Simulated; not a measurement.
A plane-wave DFT run (scalar-relativistic PAW potentials unless the input names others): input and command.

```yaml
crystal:
  lattice:
    - [3.0803620875, -3.2e-09, 0.0007433731]
    - [-4.5e-09, 4.3562899678, 3.7427e-05]
    - [-1.5397858718, -2.1781309138, 1.6147279192]
  atoms:
    - { symbol: Hf, position: [0.0, 0.0, 0.0] }
basis:
  ecutwfc: 500
kpoints:
  mp_grid: { grid: [11, 8, 21] }
hamiltonian:
  xc: r2scan
scf:
  occupations: { method: gaussian, width: 0.1 }
  max_iter: 3
output:
  forces: true
  eigenvalues: true
  stress: true
```

```bash
dft run input.yaml --threads 4 --pin off --max-ram 10240MiB --backend cpu --events-out ev --progress --plain --runs-dir out
```

Abridged log:
```
Warning: 2 symmetry operations that the atoms keep within the bar at which the run's group was sought (crystal.symmetry.tolerance 1.0e-5, or twice it) were not taken beside the 2 unitary ones that the detection took (of a slab, those that keep its plane). ...
Basis set: ecut = 500 eV, 543 PW (Γ), exchange–correlation on 96×128×96 points (64 copies of the dense FFT grid, shifted against one another)
Bands: 17, of which v1, the nominal top of the filled ones, is band 13 counted from 1 (12 counted from 0)
Symmetry: 2 space group operations
k-points: 925 of 1848
SCF iter   1: F=—  HF=-15732.951518 eV  |F-HF|=—  |Δ(HF+E_count)|=         —  Δρ=8.65e-3  dr2=8.79e-3  dr2_τ=1.67e-2  ethr=1.77e-3  ⟨swp⟩=4.2  Hψ=149824  notcnv=0
SCF iter   2: F=—  HF=-15732.959568 eV  |F-HF|=—  |Δ(HF+E_count)|=   8.05e-3  Δρ=3.37e-3  dr2=1.59e-3  dr2_τ=8.92e-4  ethr=3.38e-5  ⟨swp⟩=3.5  Hψ=103663  notcnv=0
SCF iter   3: F=—  HF=-15732.959251 eV  |F-HF|=—  |Δ(HF+E_count)|=   3.17e-4  Δρ=2.42e-3  dr2=6.56e-4  dr2_τ=1.05e-4  ethr=6.11e-6  ⟨swp⟩=3.3  Hψ=98887  notcnv=0
```

What should be changed?

The fault is too few SCF iterations (scf.max_iter: not typed → 3, the first being the value of the sound run). Setting it back cures it. The log, from which this was withheld above, says: «Error: did not converge after 3 iterations: dr2 = 6.56e-4 (threshold 1.00e-7), under the density mixer `msr1`, which `scf.mixing.algorithm: auto` chose by the deck's other keys (type `scf.mixing.algorithm: msr1` to keep it); raise `scf.max_iter`, which need not help a stalled SCF, or adjust the mixing (`scf.mixing`) or, under a smearing, its width (`scf.occupations.width` …» The run stopped without converging. A reference run from the same start on usual settings converged with pressure 3.73 GPa, largest force 0.000 eV/Å, no gap on the mesh.

Time: 7.5 s on 4 threads of Intel(R) Xeon(R) Platinum 8375C CPU @ 2.90GHz (Ice Lake), with other jobs on the host, peak memory 0.7 GiB.